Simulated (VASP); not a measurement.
A run of VASP 6.6.1 is set up as follows.

INCAR

```
SYSTEM = YTl
ALGO = Normal
EDIFF = 1E-8
ENCUT = 520
GGA = CA
ISIF = 2
ISMEAR = -1
LASPH = .True.
LCHARG = .False.
LEFG = .True.
LREAL = .False.
LWAVE = .False.
NBANDS = 19
NELM = 100
PREC = Accurate
SIGMA = 0.08
```

File KPOINTS:

```
k-points
0
Gamma
  11 11 11
  0 0 0
```

File POSCAR:

```
YTl
1.0
    3.8273141351      0.0000000000      0.0000000000
    0.0000000000      3.8273141351      0.0000000000
    0.0000000000      0.0000000000      3.8273141351
Y Tl
1 1
Direct
    0.5000000000      0.5000000000      0.5000000000
    0.0000000000      0.0000000000      0.0000000000
```

Potentials or basis: VASP PAW LDA potentials, release 64 (Y_sv, Tl_d).

Command:

```sh
$ cat potpaw_LDA.64/Y_sv/POTCAR potpaw_LDA.64/Tl_d/POTCAR > POTCAR
$ mpirun -np 1 vasp_std > vasp.out
```

(1) What does it give for the band gap on the k mesh?

(2) Predict the pressure.

## Answers

(1) none (metal or under the smearing width).

(2) -5.8 GPa.

Timing: the VASP run behind this (2 atoms in its input) took 18 s (wall time) on one MPI rank of Intel Xeon 6975P-C (Granite Rapids). The host was shared, so the time is rough.
